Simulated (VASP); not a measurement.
Write the native input for VASP 6.6.1 that does the following.

| Quantity | Value |
| --- | --- |
| Task | density of states |
| Functional | PBE |
| Potentials or basis | VASP PAW PBE potentials, release 64 (Ta_pv, O, Li_sv) |
| Cutoff | 520 eV |
| k mesh | 5 × 5 × 5 |
| Occupations | fermi-dirac, width 0.05 eV |
| Spin | no spin polarisation |
| Hubbard terms | Ta d U = 4 eV |
| k mesh for the DOS | 8 × 8 × 8 |
| Occupations for the DOS | tetrahedron |
| Further INCAR settings | ALGO = Normal; EDIFF = 1e-07 |

LiTaO3:

```
CELL_PARAMETERS angstrom
2.57700 1.48783 4.59433
-2.57700 1.48783 4.59433
0.00000 -2.97566 4.59433
ATOMIC_POSITIONS crystal
Ta 0.49910 0.49910 0.49910
Ta 0.99910 0.99910 0.99910
O 0.13630 0.77357 0.38073
O 0.77357 0.38073 0.13630
O 0.38073 0.13630 0.77357
O 0.88073 0.27357 0.63630
O 0.63630 0.88073 0.27357
O 0.27357 0.63630 0.88073
Li 0.21920 0.21920 0.21920
Li 0.71920 0.71920 0.71920
```

These files were run (other wordings do the same):

POSCAR

```
LiTaO3
1.0
    2.5770000000      1.4878316437      4.5943333333
   -2.5770000000      1.4878316437      4.5943333333
    0.0000000000     -2.9756632874      4.5943333333
Ta O Li
2 6 2
Direct
    0.4991000000      0.4991000000      0.4991000000
    0.9991000000      0.9991000000      0.9991000000
    0.1363000000      0.7735700000      0.3807300000
    0.7735700000      0.3807300000      0.1363000000
    0.3807300000      0.1363000000      0.7735700000
    0.8807300000      0.2735700000      0.6363000000
    0.6363000000      0.8807300000      0.2735700000
    0.2735700000      0.6363000000      0.8807300000
    0.2192000000      0.2192000000      0.2192000000
    0.7192000000      0.7192000000      0.7192000000
```

INCAR.step1

```
SYSTEM = LiTaO3
PREC     = Accurate       ! precision mode
ENCUT    = 520            ! plane-wave cutoff, eV
EDIFF    = 1E-7           ! SCF threshold, eV
ISMEAR   = -1             ! smearing method
SIGMA    = 0.05           ! smearing width, eV
LREAL    = .FALSE.        ! projectors in reciprocal space
LASPH    = .TRUE.         ! aspherical terms in the spheres
NELM     = 100            ! most SCF steps
ALGO     = Normal         ! electronic algorithm
ISIF     = 2              ! what is computed and relaxed
LWAVE    = .FALSE.        ! write WAVECAR
LCHARG   = .TRUE.         ! write CHGCAR
LMAXMIX  = 4              ! l up to which the mixer works
LDAU     = .TRUE.         ! DFT+U
LDAUTYPE = 2            
LDAUL    = 2 -1 -1        ! shell
LDAUU    = 4 0 0          ! U, eV
LDAUJ    = 0 0 0        
LDAUPRINT= 1            
GGA      = PE             ! functional
```

KPOINTS.step1

```
Automatic mesh
0
G
  5 5 5
  0 0 0
```

INCAR.step2

```
SYSTEM = LiTaO3
PREC     = Accurate       ! precision mode
ENCUT    = 520            ! plane-wave cutoff, eV
EDIFF    = 1E-7           ! SCF threshold, eV
ISMEAR   = -5             ! smearing method
SIGMA    = 0.05           ! smearing width, eV
LREAL    = .FALSE.        ! projectors in reciprocal space
LASPH    = .TRUE.         ! aspherical terms in the spheres
NELM     = 100            ! most SCF steps
ALGO     = Normal         ! electronic algorithm
ISIF     = 2              ! what is computed and relaxed
LWAVE    = .FALSE.        ! write WAVECAR
LCHARG   = .FALSE.        ! write CHGCAR
LMAXMIX  = 4              ! l up to which the mixer works
LDAU     = .TRUE.         ! DFT+U
LDAUTYPE = 2            
LDAUL    = 2 -1 -1        ! shell
LDAUU    = 4 0 0          ! U, eV
LDAUJ    = 0 0 0        
LDAUPRINT= 1            
GGA      = PE             ! functional
LORBIT   = 10             ! projections on sites
NEDOS    = 1001           ! points of the DOS
ICHARG   = 11             ! starting density
```

KPOINTS.step2

```
Automatic mesh
0
G
  8 8 8
  0 0 0
```

Potentials or basis: VASP PAW PBE potentials, release 64 (Ta_pv, O, Li_sv).

Launch:

```console
$ cat potpaw_PBE.64/Ta_pv/POTCAR potpaw_PBE.64/O/POTCAR potpaw_PBE.64/Li_sv/POTCAR > POTCAR
$ cp INCAR.step1 INCAR
$ cp KPOINTS.step1 KPOINTS
$ mpirun -np 1 vasp_std > vasp.out
$ cp INCAR.step2 INCAR
$ cp KPOINTS.step2 KPOINTS
$ mpirun -np 1 vasp_std > vasp.out
```

Results of the run:

```json
{"Valence electrons inside the program's atomic spheres": "Ta 8.70; O 5.12; Li 2.06"}
```

Wall time 3.7 min on 1 thread of AMD EPYC 9R45 96-Core Processor (Zen 5), with other jobs on the host, peak memory 0.35 GiB.
